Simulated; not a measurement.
YMg at several levels of theory

One geometry, relaxed with PBE, and single points on it; plane waves with PAW potentials, scalar-relativistic unless the row names spin-orbit coupling. No spin polarisation. Meshes are on the primitive cell of 2 atoms. Gaps are the least over mesh and band path; pressure is positive in compression. Smearing is Gaussian, 0.10 eV.

```
Y Mg
1.0
     3.80311    0.00000    0.00000
     0.00000    3.80311    0.00000
     0.00000    0.00000    3.80311
Y Mg
1 1
Cartesian
  1.9016 1.9016 1.9016
  0.0000 0.0000 0.0000
```

```json
{"level": "PBE", "cutoff (eV)": "420", "k mesh": "12×12×12", "gap (eV)": "0", "pressure (GPa)": "0.0", "rough cost with bands (core-min)": "0.3"}
```

Q: What do r2SCAN, PBE with spin-orbit coupling, LDA give on the same cell?

A:
```json
{"level": "r2SCAN", "cutoff (eV)": "500", "k mesh": "12×12×12", "gap (eV)": "0", "pressure (GPa)": "0.4", "rough cost with bands (core-min)": "0.6"}
{"level": "PBE with spin-orbit coupling", "cutoff (eV)": "420", "k mesh": "12×12×12", "gap (eV)": "0", "pressure (GPa)": "0.0", "rough cost with bands (core-min)": "0.8"}
{"level": "LDA", "cutoff (eV)": "420", "k mesh": "12×12×12", "gap (eV)": "0", "pressure (GPa)": "-3.2", "rough cost with bands (core-min)": "0.3"}
```

Hardware used for the timed runs behind this: one thread of Arm Neoverse V1. The hosts were shared with other jobs. The program was a development build.
